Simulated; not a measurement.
## Sr3GeO5 — field gradients at the nuclei

The cell is a Materials Project structure (computed, not necessarily an observed phase).

Space group P4/ncc:1 (No. 130); a = 6.9626, c = 11.3418 Å.

```
site  Wyckoff  site symmetry       x       y       z
 Sr1       4c            4..  0.0000  0.5000  0.9926
 Sr3       8f            ..2  0.1816  0.1816  0.2500
  Ge       4b           -4..  0.0000  0.0000  0.0000
 O17       4c            4..  0.0000  0.5000  0.2557
 O19      16g              1  0.1397  0.1412  0.9026
```

One atom of each set is listed.

Method: Kohn–Sham DFT, PBE, plane waves and PAW, scalar-relativistic, 420 eV cutoff, Γ-centred 3×3×2 k-points, Fermi–Dirac smearing 0.02 eV.

V_zz is the principal component of the electric field gradient with the largest magnitude, η = (V_xx − V_yy)/V_zz and C_Q = eQV_zz/h.

⁸⁷Sr: I = 9/2, Q = 305.0 mb; ⁷³Ge: I = 9/2, Q = -196.0 mb; ¹⁷O: I = 5/2, Q = -25.58 mb. Quadrupole moments are those of Pyykkö's year-2017 table.

Problem. Which values are expected at the nuclei?

Solution. 

```json
{"site": "Sr1", "atoms": "4", "first shell": "10 O at 2.69–2.98 Å", "V_zz (10²¹ V/m²)": "-4.43", "η": "0.00", "C_Q (MHz)": "-32.7"}
{"site": "Sr3", "atoms": "8", "first shell": "8 O at 2.46–2.85 Å", "V_zz (10²¹ V/m²)": "-8.53", "η": "0.18", "C_Q (MHz)": "-62.9"}
{"site": "Ge", "atoms": "4", "first shell": "4 O at 1.77 Å", "V_zz (10²¹ V/m²)": "-3.20", "η": "0.00", "C_Q (MHz)": "15.2"}
{"site": "O17", "atoms": "4", "first shell": "6 Sr at 2.55–2.98 Å", "V_zz (10²¹ V/m²)": "2.07", "η": "0.00", "C_Q (MHz)": "-1.28"}
{"site": "O19", "atoms": "16", "first shell": "1 Ge at 1.77 Å; also 5 Sr at 2.46–2.94 Å", "V_zz (10²¹ V/m²)": "7.68", "η": "0.20", "C_Q (MHz)": "-4.75"}
```

An axis of threefold or higher order runs through Sr1, Ge and O17, so V_zz lies along it and η is zero. At O19 V_zz points along its bond to Ge (within 4°).

Without spin–orbit coupling (the program notes it for Sr) the gradients can shift by some per cent, and by up to a factor of two, as the program warns.

Run time: the run behind this (36 atoms in its input) took 72 s of wall time on one thread of Arm Neoverse V2. Launch command: `dft run input.yaml --threads 1 --pin off --max-ram 2560MiB --backend cpu --events-out ev --progress --plain --runs-dir out`. The host was shared with other jobs. The program was a development build.
